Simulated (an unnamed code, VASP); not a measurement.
## TiSi: VASP and the unnamed code over several settings

```xyz
2
Lattice="1.8162 -2.1176 0.0000 1.8162 2.1176 0.0000 0.0000 0.0000 3.8039" Properties=species:S:1:pos:R:3 pbc="T T T"
Ti    1.8162    0.0000    0.0000
Si    0.0000    0.0000    1.9020
```

The cell comes from a database or a generator and needn't be the stable form of this composition.

Single points on this cell with VASP 6.6.1 and the unnamed code. Each row is one pair of runs. Alike in all rows: spin: off; k mesh: 10 × 10 × 7; smearing: fermi-dirac, width 0.05 eV; VASP's potentials, cutoff: VASP PAW PBE potentials, release 64 (Ti_sv, Si), 520 eV.

| level | unnamed code's potentials, cutoff | gap on the k mesh at the Fermi level (eV), VASP | gap on the k mesh at the Fermi level (eV), the unnamed code | pressure (GPa), VASP | pressure (GPa), the unnamed code | largest component of the traceless stress (GPa), VASP | largest component of the traceless stress (GPa), the unnamed code |
| --- | --- | --- | --- | --- | --- | --- | --- |
| PBE | unnamed-code PAW, 420 eV | none | none | 0.0 | 0.1 | 0.52 | 0.49 |
| PBE | unnamed-code PAW earlier set, 910 eV | none | none | 0.0 | 0.0 | 0.52 | 0.49 |
| PBE | JTH PAW, 1230 eV | none | none | 0.0 | 0.3 | 0.52 | 0.47 |
| PBE | SPMS NC, 707 eV | none | none | 0.0 | 0.0 | 0.52 | 0.47 |
| PBE | PseudoDojo standard (PBE files), 1143 eV | none | none | 0.0 | 0.0 | 0.52 | 0.46 |
| PBE | PseudoDojo stringent (PBE files), 1143 eV | none | none | 0.0 | 0.0 | 0.52 | 0.46 |
| PBE | unnamed-code NC, 1155 eV | none | ? | 0.0 | ? | 0.52 | ? |
| PBEsol | unnamed-code PAW, 420 eV | none | none | -4.3 | -4.3 | 0.54 | 0.48 |

Task: Fill in what the unnamed code gave in row 7.

Result: gap on the k mesh at the Fermi level (eV): none; pressure (GPa): 0.0; largest component of the traceless stress (GPa): 0.47.

A gap of «none» marks a metal or a gap that the smearing closes.

Caveats: the PAW data sets were made with another functional, which shifts forces and pressure a little (VASP); the PAW data sets come from PBE, with cores solved anew for the run's functional, which leaves a small shift of forces and pressure (unnamed code).

Wall times: PBEsol single point in the unnamed code, 3.1 s on one thread; PBE single point in the unnamed code (7 runs), 2.5 to 7.4 s each on 2 threads. They ran on various Arm Neoverse and Intel Xeon processors. The hosts were shared, so the times are rough. The unnamed code was a development build.
